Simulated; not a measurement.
A plane-wave DFT run (scalar-relativistic PAW potentials unless the input names others): input and command.

```yaml
crystal:
  lattice:
    - [3.2770014, 0.0, 0.0]
    - [-1.6385007, 2.8379664606, 0.0]
    - [0.0, 0.0, 12.733901963]
  atoms:
    - { symbol: Mo, position: [0.6666666667, 0.3333333333, 0.2500376398] }
    - { symbol: Mo, position: [0.3333333333, 0.6666666667, 0.7499623602] }
    - { symbol: Se, position: [0.3333333333, 0.6666666667, 0.375614056] }
    - { symbol: Se, position: [0.6666666667, 0.3333333333, 0.8755415624] }
    - { symbol: Se, position: [0.3333333333, 0.6666666667, 0.1244584376] }
    - { symbol: Se, position: [0.6666666667, 0.3333333333, 0.624385944] }
basis:
  ecutwfc: 420
  ecutrho_ratio: 1
kpoints:
  mp_grid: { grid: [12, 12, 2] }
hamiltonian:
  xc: pbe
  dispersion: d3bj
scf:
  occupations: { method: gaussian, width: 0.05 }
  max_iter: 80
output:
  forces: true
  eigenvalues: true
  stress: true
```

```bash
dft run input.yaml --threads 2 --pin off --max-ram 5120MiB --backend cpu --events-out ev --progress --plain --runs-dir out
```

Abridged log:
```
Pseudopotentials: kind: paw
Pseudopotential: Mo, paw, valence charge 14, recommended cutoff 420 eV (normal)
Pseudopotential: Se, paw, valence charge 16, recommended cutoff 420 eV (normal)
Functional definition: PBE
Crystal: 6 atoms, lattice volume = 118.426 Å³
Basis set: ecut = 420 eV, 2347 PW (Γ), exchange–correlation on 32×32×128 points (8 copies of the dense FFT grid, shifted against one another)
Bands: 56, of which v1, the nominal top of the filled ones, is band 46 counted from 1 (45 counted from 0)
Symmetry: 12 space group operations
Space group: P-3m1 (ITA 164), of the structure as read, at distance tolerance 4.9e-5 Å
k-points: 38 of 288
Initial density: superposition of atomic densities (neutral atoms: chi_scale 0, normalization atom), corrected by the library's trained network
Initial wavefunctions: pseudopotential atomic-orbital guess
Functional: x = pbe(κ = 0.804, μ = 0.21951497), c = pbe(β = 0.06672455)
SCF iter   1: F=—  HF=-31798.313787 eV  |F-HF|=—  |Δ(HF+E_count)|=         —  Δρ=5.32e-3  dr2=9.08e-3  ethr=1.77e-3  ⟨swp⟩=6.3  Hψ=7557  notcnv=0
SCF iter   2: F=—  HF=-31798.325322 eV  |F-HF|=—  |Δ(HF+E_count)|=   1.15e-2  Δρ=3.11e-3  dr2=2.71e-3  ethr=9.87e-6  ⟨swp⟩=2.0  Hψ=4253  notcnv=0  defer=28
SCF iter   3: F=—  HF=-31798.330916 eV  |F-HF|=—  |Δ(HF+E_count)|=   5.59e-3  Δρ=8.72e-4  dr2=1.65e-3  ethr=2.95e-6  ⟨swp⟩=2.0  Hψ=3900  notcnv=0  defer=11
automatic band count: iteration 3 solves 55 bands in place of 56: the levels show a gap, and the empty bands left out lie too high to hold charge; the band table lists the bands solved (type scf.n_extra_bands for more)
SCF iter   4: F=—  HF=-31798.330825 eV  |F-HF|=—  |Δ(HF+E_count)|=   9.04e-5  Δρ=1.41e-4  dr2=3.24e-5  ethr=1.80e-6  ⟨swp⟩=2.2  Hψ=2686  notcnv=0  defer=11
SCF iter   5: F=—  HF=-31798.330308 eV  |F-HF|=—  |Δ(HF+E_count)|=   5.17e-4  Δρ=7.12e-5  dr2=6.59e-6  ethr=3.52e-8  ⟨swp⟩=2.1  Hψ=3803  notcnv=0  defer=11
SCF iter   6: F=—  HF=-31798.330317 eV  |F-HF|=—  |Δ(HF+E_count)|=   9.06e-6  Δρ=1.92e-5  dr2=5.37e-7  ethr=7.16e-9  ⟨swp⟩=2.0  Hψ=2734  notcnv=0  defer=11
SCF iter   7: F=-31798.330318 eV  HF=-31798.330318 eV  |F-HF|=7.23e-8  |Δ(HF+E_count)|=   9.87e-7  Δρ=5.92e-6  dr2=2.97e-8  ethr=1.09e-10  ⟨swp⟩=9.3  Hψ=9113  notcnv=0
SCF 1 converged in 7 iterations: F = -31798.330318 eV  dr2 = 2.97e-8
SCF converged after 7 iterations
Free energy (F): -31798.330318 eV
Harris-Foulkes:  -31798.330318 eV  (|F-HF|=7.23e-8)
Internal energy: -31798.330318 eV  (E = F + TS)
E sigma→0 (E₀):  -31798.330318 eV
Fermi energy:    13.438113 eV
  E_disp       = -2.875192  (pairwise vdW)
--- Forces (eV/Å), atoms counted from 1 ---
  atom   1  Mo     0.00000000     0.00000000     0.00198133
  atom   2  Mo     0.00000000     0.00000000    -0.00198133
  atom   3  Se     0.00000000     0.00000000     1.12508138
  atom   4  Se     0.00000000     0.00000000     1.12752888
  atom   5  Se     0.00000000     0.00000000    -1.12752888
  atom   6  Se     0.00000000     0.00000000    -1.12508138
--- Stress (GPa, compression-positive) ---
       21.297619       0.000000       0.000000
        0.000000      21.297619       0.000000
        0.000000       0.000000      32.265359
  P = ⅓ Tr σ = 24.9535 GPa (249.535 kbar)
```

What should be changed?

The fault is a density cutoff too low for products of the waves, which reach up to 4 times the waves' cutoff (basis.ecutrho_ratio: not typed → 1, the first being the value of the sound run). Setting it back cures it. The log, from which this was withheld above, says: «Warning: basis.ecutrho_ratio = 1 (ecutrho = 420 eV) is below the records' recommended 1680 eV» «settings of this run that can trade accuracy for cost: basis.ecutrho_ratio < 4. Do not mix this run's numbers with those of runs without the same settings; the input reference describes each key» The run converged all the same, with an energy at zero smearing 561 meV/atom below the reference's, pressure 24.95 GPa, largest force 1.128 eV/Å, gap on the mesh 0.81 eV, so convergence alone doesn't show that an input is right. A reference run from the same start on usual settings converged with pressure 6.62 GPa, largest force 1.423 eV/Å, gap on the mesh 0.81 eV.

It took 9.1 s on 2 threads of Intel(R) Xeon(R) Processor @ 2.70GHz, on a shared host, peak memory 0.55 GiB.